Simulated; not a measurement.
Runs of the program on YHg. Symmetry: Pm-3m, No. 221, cubic system. The conventional cell has a = 3.680 Å, b = 3.680 Å, c = 3.680 Å, α = 90.00°, β = 90.00°, γ = 90.00°. Hg (site symmetry m-3m) is surrounded by 8 Y at 3.19 Å. Y (site symmetry m-3m) has 8 Hg at 3.19 Å as nearest neighbours.

| task | level | potentials or basis | spin | cell | k mesh | cutoff (eV) | pressure (GPa) | relaxed volume (Å³/atom) |
| --- | --- | --- | --- | --- | --- | --- | --- | --- |
| band structure | LDA | all-electron LAPW, relativistic spinors | SOC, no magnetisation | as given | 5 × 5 × 5 | 180 | -4.2 | - |
| relaxation of cell and atoms | LDA | all-electron LAPW, relativistic spinors | SOC, no magnetisation | relaxed | 5 × 5 × 5 | - | 0.0 | (b) |
| relaxation of cell and atoms | LDA | all-electron LAPW, scalar-relativistic | off | relaxed | 5 × 5 × 5 | - | 0.0 | 23.70 |
| relaxation of cell and atoms | BLYP | all-electron LAPW, scalar-relativistic | off | relaxed | 7 × 7 × 7 | - | 0.0 | 27.08 |
| band structure | LDA | all-electron LAPW, scalar-relativistic | off | as given | 5 × 5 × 5 | 179 | (a) | - |
| relaxation of cell and atoms | PBEsol | all-electron LAPW, scalar-relativistic | off | relaxed | 7 × 7 × 7 | - | 0.0 | 24.62 |
| relaxation of cell and atoms | LDA | all-electron LAPW, scalar-relativistic | off | relaxed | 7 × 7 × 7 | - | 0.0 | 23.81 |

Alike in all rows: smearing fermi-dirac 0.05 eV; basis error allowed 0.001 eV/atom.

Problem. Fill in the values left out.

Solution. (a) -3.5; (b) 23.51.

Caveats: the k mesh is thin for a metal, which can move the energy by tens of meV per atom (some runs).

Not every run made on this cell is shown here.

Wall-clock times with 2 atoms in the input: LDA band structure, 10 s; LDA cell relaxation (2 runs), 12 to 21 s each; PBEsol cell relaxation, 18 s; BLYP cell relaxation, 23 s; LDA band structure with spin-orbit coupling, 68 s; LDA cell relaxation with spin-orbit coupling, 1.9 min. They ran on one thread of Arm Neoverse V2. The times give a sense of scale, and aren't a controlled comparison. The hosts were shared with other jobs. The program was a development build.
